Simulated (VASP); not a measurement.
Set up this calculation in VASP 6.6.1, as the native input.

| Property | Result |
| --- | --- |
| Task | relaxation of the atoms |
| Functional | optB86b-vdW |
| Potentials or basis | VASP PAW PBE potentials, release 64 (Ti_sv, C) |
| Cutoff | 520 eV |
| k mesh | 10 × 10 × 1 |
| Occupations | gaussian, width 0.05 eV |
| Spin | no spin polarisation |
| Dipole correction | yes |
| Atoms held fixed (from 0) | [0, 6, 1, 2] |
| Further INCAR settings | ALGO = Normal; EDIFF = 1e-06; IBRION = 2; EDIFFG = -0.005; NSW = 60 |

The structure of Ti2C lies in POSCAR:

```
Ti2C
1.0
    3.0813963619      0.0000000000      0.0000000000
   -1.5406981811      2.6685675286      0.0000000000
    0.0000000000      0.0000000000     26.9043901702
Ti C
6 3
Selective dynamics
Direct
    0.3333333333      0.6666666667      0.2787649136  F F F
    0.6666666667      0.3333333333      0.3633923833  F F F
    0.0000000000      0.0000000000      0.4576862651  F F F
    0.3333333333      0.6666666667      0.5423137349  T T T
    0.6666666667      0.3333333333      0.6366076167  T T T
    0.0000000000      0.0000000000      0.7212350864  T T T
    0.0000000000      0.0000000000      0.3210786484  F F F
    0.6666666667      0.3333333333      0.5000000000  T T T
    0.3333333333      0.6666666667      0.6789213516  T T T
```

The cell isn't the ideal one: the (0 0 1) slab of Ti2C, cut from the database cell, not relaxed.

These files were run (other wordings do the same):

INCAR

```
AGGAC = 0.0 ; ALGO = Normal
DIPOL = 0.5 0.5 0.500 ; EDIFF = 1E-6
EDIFFG = -0.005 ; ENCUT = 520
GGA = MK ; IBRION = 2
IDIPOL = 3 ; ISIF = 2
ISMEAR = 0 ; LASPH = T
LCHARG = F ; LDIPOL = T
LREAL = F ; LUSE_VDW = T
LWAVE = F ; NELM = 80
NSW = 60 ; PARAM1 = 0.1234
PARAM2 = 1.0 ; PREC = Accurate
SIGMA = 0.05
```

KPOINTS

```
k-points
0
Gamma
  10 10 1
```

Potentials or basis: VASP PAW PBE potentials, release 64 (Ti_sv, C).

Command:

```bash
$ cat potpaw_PBE.64/Ti_sv/POTCAR potpaw_PBE.64/C/POTCAR > POTCAR
$ mpirun -np 1 vasp_std > vasp.out
```

Results of the run:

```json
{"Energy gained by relaxing": "1.7 meV/atom", "Ionic steps": "14", "Band gap on the k mesh": "none (metal or under the smearing width)"}
```

Run time: 46 min on 1 thread of AMD EPYC 9R45 96-Core Processor (Zen 5), on a shared host, peak memory 0.92 GiB.
